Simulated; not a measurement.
MnIr:

```xyz
2
Lattice="2.7259 0.0000 0.0000 0.0000 2.7259 0.0000 0.0000 0.0000 3.6430" Properties=species:S:1:pos:R:3 pbc="T T T"
Ir    0.0000    0.0000    0.0000
Mn    1.3629    1.3629    1.8215
```

Base run:

- Program: an electronic-structure code
- Functional: PBEsol
- Potentials or basis: built-in PAW
- Cutoff: 420 eV (not typed: the program's choice for these potentials)
- k mesh: 8 × 8 × 6
- Occupations: fermi-dirac, width 0.05 eV
- Spin: collinear spin, ferromagnetic start
- Starting moments: [0.6, 4.0] μB
- Fixed moment: 4.6 μB

Its results: pressure 10.0 GPa; net moment 4.60 μB per cell; site moments Ir +0.73; Mn +3.60 μB.

**Question.** The run is repeated on the same cell with these changes: k mesh from 8 × 8 × 6 to 10 × 10 × 7; fixed moment from 4.6 μB to none. What comes out?

**Answer.** Pressure -20.2 GPa; net moment 1.56 μB per cell; site moments Ir -0.13; Mn +1.69 μB.

Caveats: the PAW data sets come from PBE, with cores solved anew for the run's functional, which leaves a small shift of forces and pressure; the total moment is fixed, so each spin has its own Fermi level (some runs); the thresholds are loose for stress (some runs); the starting moments weren't kept (some runs).

Wall time of the runs with 2 atoms in the input: PBEsol single point, 3.7 s; PBEsol band structure, 8.3 s. They ran on 2 threads of Arm Neoverse V2. Launch command: `dft run input.yaml --threads 2 --pin off --max-ram 5632MiB --backend cpu --events-out ev --progress --plain --runs-dir out`. Each time covers all that its run computed. The hosts were shared, and the program was a development build.
